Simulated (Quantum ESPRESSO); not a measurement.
# HfN (Fm-3m) in Quantum ESPRESSO: a series of runs

The runs below take HfN through phonons, with PBEsol, AM05, revPBE, PW91, vdW-DF-cx.

Program: Quantum ESPRESSO 7.5. These are calculated values, not measurements. Logs are shortened: lines on timing, memory, paths and dates and some standing lists are left out, and cuts for length are marked.

**1. The structure**

The structure is cubic, space group Fm-3m (No. 225). The conventional cell has a = 4.512 Å, b = 4.512 Å, c = 4.512 Å, α = 90.00°, β = 90.00°, γ = 90.00°. Hf (site symmetry m-3m) has 6 N at 2.26 Å as nearest neighbours. Around N (site symmetry m-3m) lie 6 Hf at 2.26 Å.

**2. Phonons, PBEsol**

The input, pw.in:

```
&CONTROL
  calculation = 'scf'
  prefix = 'pwscf'
  outdir = './tmp'
  pseudo_dir = './pseudo'
  tprnfor = .true.
  tstress = .true.
  disk_io = 'low'
/
&SYSTEM
  ibrav = 0
  nat = 2
  ntyp = 2
  ecutwfc = 45
  ecutrho = 360
  nbnd = 15
  occupations = 'smearing'
  smearing = 'mv'
  degauss = 0.01469973
/
&ELECTRONS
  conv_thr = 4d-10
  electron_maxstep = 120
  mixing_beta = 0.5
/
ATOMIC_SPECIES
Hf   178.4900 hf_pbesol_v1.uspp.F.UPF
N     14.0070 n_pbesol_v1.2.uspp.F.UPF
CELL_PARAMETERS angstrom
   0.0000000000    2.2560000000    2.2560000000
   2.2560000000    0.0000000000    2.2560000000
   2.2560000000    2.2560000000    0.0000000000
ATOMIC_POSITIONS crystal
Hf     0.0000000000    0.0000000000    0.0000000000
N      0.5000000000    0.5000000000    0.5000000000
K_POINTS automatic
8 8 8 0 0 0
```

The input, relax.in:

```
&CONTROL
  calculation = 'vc-relax'
  prefix = 'pwscf'
  outdir = './tmp'
  pseudo_dir = './pseudo'
  tprnfor = .true.
  tstress = .true.
  disk_io = 'low'
  nstep = 40
  forc_conv_thr = 0.0001
  etot_conv_thr = 1d-06
/
&SYSTEM
  ibrav = 0
  nat = 2
  ntyp = 2
  ecutwfc = 45
  ecutrho = 360
  nbnd = 15
  occupations = 'smearing'
  smearing = 'mv'
  degauss = 0.01469973
/
&ELECTRONS
  conv_thr = 4d-10
  electron_maxstep = 120
  mixing_beta = 0.5
/
&IONS
  ion_dynamics = 'bfgs'
/
&CELL
  cell_dynamics = 'bfgs'
  press = 0
  press_conv_thr = 0.2
/
ATOMIC_SPECIES
Hf   178.4900 hf_pbesol_v1.uspp.F.UPF
N     14.0070 n_pbesol_v1.2.uspp.F.UPF
CELL_PARAMETERS angstrom
   0.0000000000    2.2560000000    2.2560000000
   2.2560000000    0.0000000000    2.2560000000
   2.2560000000    2.2560000000    0.0000000000
ATOMIC_POSITIONS crystal
Hf     0.0000000000    0.0000000000    0.0000000000
N      0.5000000000    0.5000000000    0.5000000000
K_POINTS automatic
8 8 8 0 0 0
```

The input, scf2.in:

```
&CONTROL
  calculation = 'scf'
  prefix = 'pwscf'
  outdir = './tmp'
  pseudo_dir = './pseudo'
  tprnfor = .true.
  tstress = .true.
  disk_io = 'low'
/
&SYSTEM
  ibrav = 0
  nat = 2
  ntyp = 2
  ecutwfc = 45
  ecutrho = 360
  nbnd = 15
  occupations = 'smearing'
  smearing = 'mv'
  degauss = 0.01469973
/
&ELECTRONS
  conv_thr = 1d-13
  electron_maxstep = 120
  mixing_beta = 0.5
  startingpot = 'file'
  startingwfc = 'file'
/
ATOMIC_SPECIES
Hf   178.4900 hf_pbesol_v1.uspp.F.UPF
N     14.0070 n_pbesol_v1.2.uspp.F.UPF
CELL_PARAMETERS angstrom
   0.0000000000    2.2490872312    2.2490872312
   2.2490872312    0.0000000000    2.2490872312
   2.2490872312    2.2490872312    0.0000000000
ATOMIC_POSITIONS crystal
Hf     0.0000000000    0.0000000000    0.0000000000
N      0.5000000000    0.5000000000    0.5000000000
K_POINTS automatic
8 8 8 0 0 0
```

The input, ph.in:

```
phonons of HfN
&INPUTPH
  prefix = 'pwscf'
  outdir = './tmp'
  tr2_ph = 1d-18
  fildyn = 'dyn'
  niter_ph = 90
  alpha_mix(1) = 0.4
/
0.0000000000 0.0000000000 0.0000000000
```

The input, dynmat.in:

```
&INPUT
  fildyn = 'dyn'
  asr = 'crystal'
  filout = 'dynmat.disp'
  fileig = 'dynmat.eig'
/
```

Potentials or basis: GBRV 1.5 PBEsol.

Started as:

```bash
$ OMP_NUM_THREADS=1 pw.x -in pw.in > pw.out
$ OMP_NUM_THREADS=1 pw.x -in relax.in > relax.out
$ OMP_NUM_THREADS=1 pw.x -in scf2.in > scf2.out
$ OMP_NUM_THREADS=1 ph.x -in ph.in > ph.out
$ OMP_NUM_THREADS=1 dynmat.x -in dynmat.in > dynmat.out
```

pw.out:

```text
This program is part of the open-source Quantum ESPRESSO suite
     for quantum simulation of materials; please cite
[... 9 lines left out ...]
     --------------------
     sticks:   dense  smooth     PW     G-vecs:    dense   smooth      PW
     Sum         913     451    151                17933     6303    1211

     Using Slab Decomposition

     bravais-lattice index     =            0
     lattice parameter (alat)  =       6.0291  a.u.
     unit-cell volume          =     154.9687 (a.u.)^3
     number of atoms/cell      =            2
     number of atomic types    =            2
     number of electrons       =        17.00
     number of Kohn-Sham states=           15
     kinetic-energy cutoff     =      45.0000  Ry
     charge density cutoff     =     360.0000  Ry
     scf convergence threshold =      4.0E-10
     mixing beta               =       0.5000
     number of iterations used =            8  plain     mixing
     Exchange-correlation= SLA  PW   PSX  PSC
                           (   1   4  10   8   0   0   0)

     celldm(1)=   6.029107  celldm(2)=   0.000000  celldm(3)=   0.000000
     celldm(4)=   0.000000  celldm(5)=   0.000000  celldm(6)=   0.000000

[... 8 lines left out ...]
               b(3) = (  0.707107  0.707107 -0.707107 )

     PseudoPot. # 1 for Hf read from file:
     hf_pbesol_v1.uspp.F.UPF
     Pseudo is Ultrasoft + core correction, Zval = 12.0
     Generated by new atomic code, or converted to UPF format
     Using radial grid of  921 points,  8 beta functions with:
                l(1) =   0
                l(2) =   0
                l(3) =   0
                l(4) =   1
                l(5) =   1
                l(6) =   2
                l(7) =   2
                l(8) =   3
     Q(r) pseudized with  6 coefficients,  rinner =    1.200   1.200   1.200
                                                       1.200   1.200   1.200
                                                       1.200

     PseudoPot. # 2 for N  read from file:
     n_pbesol_v1.2.uspp.F.UPF
     Pseudo is Ultrasoft + core correction, Zval =  5.0
     Generated by new atomic code, or converted to UPF format
     Using radial grid of  729 points,  4 beta functions with:
                l(1) =   0
                l(2) =   0
                l(3) =   1
                l(4) =   1
     Q(r) pseudized with  8 coefficients,  rinner =    0.900   0.900   0.900

     atomic species   valence    mass     pseudopotential
     Hf               12.00   178.49000     Hf( 1.00)
     N                 5.00    14.00700     N ( 1.00)

     48 Sym. Ops., with inversion, found

   Cartesian axes

     site n.     atom                  positions (alat units)
         1        Hf     tau(   1) = (   0.0000000   0.0000000   0.0000000  )
         2        N      tau(   2) = (   0.7071068   0.7071068   0.7071068  )

     number of k points=    29  Marzari-Vanderbilt smearing, width (Ry)=  0.0147
                       cart. coord. in units 2pi/alat
        k(    1) = (   0.0000000   0.0000000   0.0000000), wk =   0.0039062
        k(    2) = (   0.0883883   0.0883883  -0.0883883), wk =   0.0312500
        k(    3) = (   0.1767767   0.1767767  -0.1767767), wk =   0.0312500
        k(    4) = (   0.2651650   0.2651650  -0.2651650), wk =   0.0312500
        k(    5) = (  -0.3535534  -0.3535534   0.3535534), wk =   0.0156250
        k(    6) = (   0.1767767   0.0000000   0.0000000), wk =   0.0234375
[... 21 lines left out ...]
        k(   28) = (  -0.7071068   0.1767767  -0.0000000), wk =   0.0468750
        k(   29) = (  -0.7071068   0.3535534   0.0000000), wk =   0.0234375

     Dense  grid:    17933 G-vectors     FFT dimensions: (  40,  40,  40)

     Smooth grid:     6303 G-vectors     FFT dimensions: (  25,  25,  25)

     Initial potential from superposition of free atoms

     starting charge      15.0000, renormalised to      17.0000

     negative rho (up, down):  1.223E-01 0.000E+00
     Starting wfcs are   17 randomized atomic wfcs

     Self-consistent Calculation

     iteration #  1     ecut=    45.00 Ry     beta= 0.50
     Davidson diagonalization with overlap
     ethr =  1.00E-02,  avg # of iterations =  2.8

     negative rho (up, down):  1.122E-01 0.000E+00

     total energy              =    -178.60126286 Ry
     estimated scf accuracy    <       1.55170168 Ry

     iteration #  2     ecut=    45.00 Ry     beta= 0.50
     Davidson diagonalization with overlap
     ethr =  9.13E-03,  avg # of iterations =  2.0

     negative rho (up, down):  1.118E-01 0.000E+00

     total energy              =    -178.83441431 Ry
     estimated scf accuracy    <       0.41358637 Ry

     iteration #  3     ecut=    45.00 Ry     beta= 0.50
     Davidson diagonalization with overlap
     ethr =  2.43E-03,  avg # of iterations =  2.1

     negative rho (up, down):  1.123E-01 0.000E+00

     total energy              =    -178.89963362 Ry
     estimated scf accuracy    <       0.04154137 Ry

     iteration #  4     ecut=    45.00 Ry     beta= 0.50
     Davidson diagonalization with overlap
     ethr =  2.44E-04,  avg # of iterations =  2.0
[... 37 lines left out ...]
     negative rho (up, down):  1.136E-01 0.000E+00

     total energy              =    -178.90816582 Ry
     estimated scf accuracy    <       0.00000011 Ry

     iteration #  9     ecut=    45.00 Ry     beta= 0.50
     Davidson diagonalization with overlap
     ethr =  6.19E-10,  avg # of iterations =  1.8

     negative rho (up, down):  1.136E-01 0.000E+00

     total energy              =    -178.90816584 Ry
     estimated scf accuracy    <          3.0E-09 Ry

     iteration # 10     ecut=    45.00 Ry     beta= 0.50
     Davidson diagonalization with overlap
     ethr =  1.76E-11,  avg # of iterations =  2.4

     negative rho (up, down):  1.136E-01 0.000E+00

     End of self-consistent calculation

          k = 0.0000 0.0000 0.0000 (   749 PWs)   bands (ev):

   -43.8169 -12.2246 -12.2246 -12.2246   1.3384  15.7928  15.7928  15.7928
    18.4135  18.4135  18.4135  20.6393  20.7447  20.7447  28.2221

          k = 0.0884 0.0884-0.0884 (   797 PWs)   bands (ev):

   -43.8077 -12.3830 -12.2382 -12.2382   1.6961  14.4583  14.9940  14.9940
    18.7293  18.9104  18.9104  21.6739  21.8603  21.8603  29.3905

          k = 0.1768 0.1768-0.1768 (   797 PWs)   bands (ev):

   -43.7855 -12.7437 -12.2698 -12.2698   2.6014  12.3298  13.7547  13.7547
    19.3444  20.1204  20.1204  23.4856  24.1462  24.1462  31.6241

          k = 0.2652 0.2652-0.2652 (   784 PWs)   bands (ev):

   -43.7631 -13.0794 -12.3009 -12.3009   3.6309  10.5816  12.8838  12.8838
    20.6238  21.6716  21.6716  24.1922  26.4579  26.4579  31.1962

          k =-0.3536-0.3536 0.3536 (   796 PWs)   bands (ev):

   -43.7538 -13.2123 -12.3138 -12.3138   4.1360   9.8489  12.5793  12.5793
    22.1018  22.5290  22.5290  23.1750  27.7217  27.7217  30.9872

          k = 0.1768 0.0000 0.0000 (   797 PWs)   bands (ev):

   -43.8047 -12.3738 -12.2722 -12.2722   1.7830  13.7143  15.3084  15.3084
    17.6562  19.6871  19.6871  21.0073  21.0194  23.5729  29.7505

          k = 0.2652 0.0884-0.0884 (   800 PWs)   bands (ev):

   -43.7868 -12.6380 -12.3185 -12.2993   2.4082  12.3980  14.2420  14.5530
    17.7717  20.6783  20.8053  22.2994  22.3479  25.6059  31.7585

          k = 0.3536 0.1768-0.1768 (   788 PWs)   bands (ev):

   -43.7645 -12.9596 -12.3497 -12.3465   3.2522  11.1854  13.1147  13.5517
    18.7786  21.9725  22.1686  23.9045  24.6081  27.0826  31.2267

          k =-0.2652-0.4419 0.4419 (   795 PWs)   bands (ev):

   -43.7508 -13.1443 -12.3992 -12.3481   3.8530  10.3669  12.7339  12.8820
    20.4362  22.3279  22.7366  24.5914  26.8780  27.7133  29.9429

          k =-0.1768-0.3536 0.3536 (   790 PWs)   bands (ev):

   -43.7539 -13.1025 -12.4235 -12.3146   3.7681  10.4645  12.7313  13.0071
    20.7957  21.7014  22.2113  24.5127  26.4599  27.6736  30.4432

          k =-0.0884-0.2652 0.2652 (   796 PWs)   bands (ev):

   -43.7719 -12.8608 -12.3992 -12.2686   3.0503  11.5191  13.1320  13.7473
    19.6360  20.1736  22.0389  22.7799  25.1329  26.2396  31.8807

          k = 0.0000-0.1768 0.1768 (   799 PWs)   bands (ev):

   -43.7942 -12.5600 -12.3237 -12.2368   2.2033  13.0747  13.9973  14.6638
    19.0381  19.1073  20.4204  21.3114  23.5435  23.9616  30.9835

          k = 0.3536 0.0000 0.0000 (   817 PWs)   bands (ev):

   -43.7751 -12.6876 -12.3853 -12.3853   2.5257  11.9864  14.9447  14.9447
    16.2998  21.7050  22.0247  22.0385  22.0385  27.1331  33.2997

          k = 0.4419 0.0884-0.0884 (   792 PWs)   bands (ev):

   -43.7572 -12.8785 -12.4561 -12.4310   2.8467  11.8457  13.9725  14.4771
    16.7615  22.8051  23.0249  23.2485  23.3007  27.8913  31.0396

          k =-0.1768-0.5303 0.5303 (   788 PWs)   bands (ev):

   -43.7435 -13.0038 -12.5692 -12.4298   3.2307  11.6787  13.1296  13.6854
    18.1250  22.8358  23.3088  25.1081  25.1860  27.9882  28.9706

          k =-0.0884-0.4419 0.4419 (   789 PWs)   bands (ev):

   -43.7422 -12.9941 -12.6593 -12.3823   3.5066  11.1756  13.0944  13.1580
    20.1106  21.6174  22.3062  24.5938  27.2241  28.6032  29.5172

          k = 0.0000-0.3536 0.3536 (   792 PWs)   bands (ev):

   -43.7540 -12.9319 -12.5942 -12.3156   3.4556  11.0320  12.8961  13.4563
    20.5702  20.9941  22.0166  23.2071  26.8609  27.6481  30.5114

          k = 0.5303-0.0000 0.0000 (   789 PWs)   bands (ev):

   -43.7455 -12.9481 -12.4970 -12.4970   2.6027  12.4953  15.0085  15.0085
    15.2823  22.5212  23.4878  23.8810  23.8810  27.8605  29.6515

          k =-0.0884-0.6187 0.6187 (   782 PWs)   bands (ev):

   -43.7362 -12.9940 -12.5916 -12.5101   2.6651  13.0012  13.8459  14.6451
    16.3056  23.5946  23.7283  24.0270  24.7180  27.1961  28.6578

          k = 0.0000-0.5303 0.5303 (   786 PWs)   bands (ev):

   -43.7349 -12.9045 -12.7721 -12.4631   3.0302  12.4235  13.2618  13.8273
    17.9175  22.6957  23.2846  24.8847  25.4966  27.7411  29.8428

          k =-0.7071 0.0000 0.0000 (   790 PWs)   bands (ev):

   -43.7332 -13.0430 -12.5429 -12.5429   2.4421  13.3831  14.9198  15.1190
    15.1190  22.9076  24.3823  24.3823  24.4603  26.7828  27.8375

          k = 0.3536 0.1768 0.0000 (   800 PWs)   bands (ev):

   -43.7689 -12.8076 -12.4471 -12.3213   2.8981  11.6759  13.6537  14.0676
    17.9991  21.6181  22.0930  22.4593  24.1169  27.1304  32.2388

          k =-0.2652-0.4419 0.6187 (   791 PWs)   bands (ev):

   -43.7509 -12.9811 -12.5375 -12.3690   3.3811  11.2125  13.0408  13.4727
    19.0271  22.3197  22.5784  23.8107  26.0459  27.9787  29.9984

          k =-0.1768-0.3536 0.5303 (   782 PWs)   bands (ev):

   -43.7434 -13.0551 -12.5612 -12.3980   3.5792  11.0181  13.0129  13.0775
    20.4313  20.8623  23.1979  25.1930  26.6164  28.1904  29.5133

          k =-0.1768-0.5303 0.7071 (   793 PWs)   bands (ev):

   -43.7436 -12.9462 -12.5686 -12.4765   2.9254  12.2315  13.8066  13.8353
    17.3120  22.8545  23.4175  23.7350  25.1118  28.0050  29.3749

          k =-0.0884-0.4419 0.6187 (   783 PWs)   bands (ev):

   -43.7361 -12.9225 -12.7036 -12.4985   3.1189  12.2517  13.2396  13.5503
    18.6112  21.5458  23.9651  24.5521  25.5528  28.4976  29.8066

          k = 0.0000-0.3536 0.5303 (   788 PWs)   bands (ev):

   -43.7392 -12.9030 -12.7385 -12.4418   3.3209  11.6687  13.2083  13.3075
    20.1235  20.4784  23.3872  24.1091  26.5066  29.3917  29.8491

          k =-0.7071 0.1768-0.0000 (   778 PWs)   bands (ev):

   -43.7331 -12.9720 -12.6184 -12.5625   2.7449  13.3129  13.7370  13.7773
    17.1268  22.8068  23.7691  24.3907  25.2177  27.2641  29.0536

          k =-0.7071 0.3536 0.0000 (   772 PWs)   bands (ev):

   -43.7331 -12.7975 -12.7975 -12.5819   3.0832  12.6040  13.3107  13.3107
    19.9167  19.9167  24.3990  24.4083  24.9687  29.2894  31.3055

     the Fermi energy is    18.7830 ev

!    total energy              =    -178.90816584 Ry
     estimated scf accuracy    <          5.1E-11 Ry
     smearing contrib. (-TS)   =      -0.00026156 Ry
     internal energy E=F+TS    =    -178.90790428 Ry

     The total energy is F=E-TS. E is the sum of the following terms:
     one-electron contribution =      -5.02854106 Ry
     hartree contribution      =      13.17297237 Ry
     xc contribution           =     -80.84046021 Ry
     ewald contribution        =    -106.21187538 Ry

     convergence has been achieved in  10 iterations

     negative rho (up, down):  1.136E-01 0.000E+00

     Forces acting on atoms (cartesian axes, Ry/au):

     atom    1 type  1   force =    -0.00000000    0.00000000   -0.00000000
     atom    2 type  2   force =     0.00000000   -0.00000000    0.00000000

     Total force =     0.000000     Total SCF correction =     0.000000

     Computing stress (Cartesian axis) and pressure

     negative rho (up, down):  1.136E-01 0.000E+00
          total   stress  (Ry/bohr**3)                   (kbar)     P=      -26.23
  -0.00017828  -0.00000000  -0.00000000          -26.23       -0.00       -0.00
   0.00000000  -0.00017828  -0.00000000            0.00      -26.23       -0.00
  -0.00000000  -0.00000000  -0.00017828           -0.00       -0.00      -26.23

=------------------------------------------------------------------------------=
   JOB DONE.
=------------------------------------------------------------------------------=
```

Run time: 70 s. Hardware: 1 thread of Intel Xeon 6975P-C (Granite Rapids), shared host; peak memory 0.17 GiB.

What came out:

```yaml
Free_energy: -2434.1710 eV
Relaxed_volume: 11.38 Å³/atom
Relaxed_cell: a = 3.181 Å, b = 3.181 Å, c = 3.181 Å, α = 60.00°, β = 60.00°, γ = 60.00°
Space_group_after_relaxing_to_0.05_Å: Fm-3m (No. 225)
Pressure_after_relaxing: 0.0 GPa
Band_gap_on_the_k_mesh: none (metal or under the smearing width)
Highest_phonon_frequency_at_Γ: 511 cm⁻¹
```

Step by step:
```tsv
step	energy change (eV)	largest force (eV/Å)	pressure (GPa)	volume (Å³)
1	0.0000	0.0000	-2.62	22.96
2	-0.0014	0.0000	1.24	22.66
3	-0.0017	0.0000	-0.02	22.76
4	-0.0017	0.0000	0.01	22.75
```

Final structure:
```xyz
2
Lattice="0.0000 2.2491 2.2491 2.2491 0.0000 2.2491 2.2491 2.2491 0.0000" Properties=species:S:1:pos:R:3 pbc="T T T"
Hf    0.0000    0.0000    0.0000
N     2.2491    2.2491    2.2491
```

Levels at points of the mesh, in eV from the Fermi level:
```tsv
k point	band 5	band 6	band 7	band 8	band 9	band 10	band 11	band 12	band 13	band 14
(0.00, 0.00, 0.00)	-17.50	-3.00	-3.00	-3.00	-0.38	-0.38	-0.38	1.95	1.98	1.98
(0.00, 0.00, -0.50)	-14.65	-8.99	-6.25	-6.25	3.36	3.79	3.79	4.44	9.05	9.05
(0.00, -0.50, -0.50)	-16.39	-5.40	-3.91	-3.67	-3.67	4.17	5.67	5.67	5.79	8.12
```

Phonon frequencies in cm⁻¹ (negative: imaginary):
```csv
q point,frequencies
"(0.000, 0.000, 0.000)",-11 -11 -11 511 511 511
```

Optical modes at Γ, degenerate ones joined:
```
cm⁻¹  components  symmetry  active in
 510           3       T1u         IR
```

Caveat: the mesh is thin for the phonons of a metal.

[end of part 1 of 3]
